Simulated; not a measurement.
ZrS2: energy along a strain

ZrS2, P-3m1, a = 3.578 Å, c = 5.536 Å. The program: PBEsol+D3(BJ), PAW, 420 eV, Γ-centred 12×12×6 mesh on 3 atoms, Gaussian smearing 0.03 eV; no spin polarisation. Cell vectors (Å): 3.578 0.000 0.000; -1.789 3.099 0.000; 0.000 0.000 5.536. The cell is strained by x per cent times the pattern (1 0 0 0 0 0) in the order xx yy zz yz xz xy (engineering shears), with fractional coordinates held. y is the free energy over the start, V0 = 20.464 Å³/atom. Points with a strain past 8.5 % were computed too (3) and aren't used here.

| x (%) | y (meV/atom) |
| --- | --- |
| -7.50 | ? |
| -5.00 | 35.68 |
| -2.50 | 8.41 |
| 0.00 | 0.00 |
| 2.50 | 7.62 |
| 5.00 | 28.80 |
| 7.50 | 61.39 |

Fit y = c2 x² + c3 x³ to the other rows, get the stiffness along the pattern, and predict the missing energy.

Least squares on the rows shown. y = 1.2914 x² − 0.026792 x³. The clamped-ion stiffness p·C·p = 2 × 12.91 eV × 160.2 / 20.464 Å³ = 202 GPa, which is C11 in these axes. At x = -7.50 the fit asked for gives 83.94 meV/atom. The run gave 84.82 meV/atom, so the fit is 0.88 meV/atom too low, 1 % of the span of the series, against an rms of 0.08 meV/atom on the fitted rows. The row lies outside the fitted range. With a term in x⁴ added, a fit to the same known rows predicts 84.60 meV/atom, so most of the miss is curvature that the known rows already hold. The records add, with no proof that it causes the miss: the gap is closed there and open in the run one row down.

Cost: 10 runs of about 2.5 core-minutes in all, on Arm Neoverse V1 (shared hosts).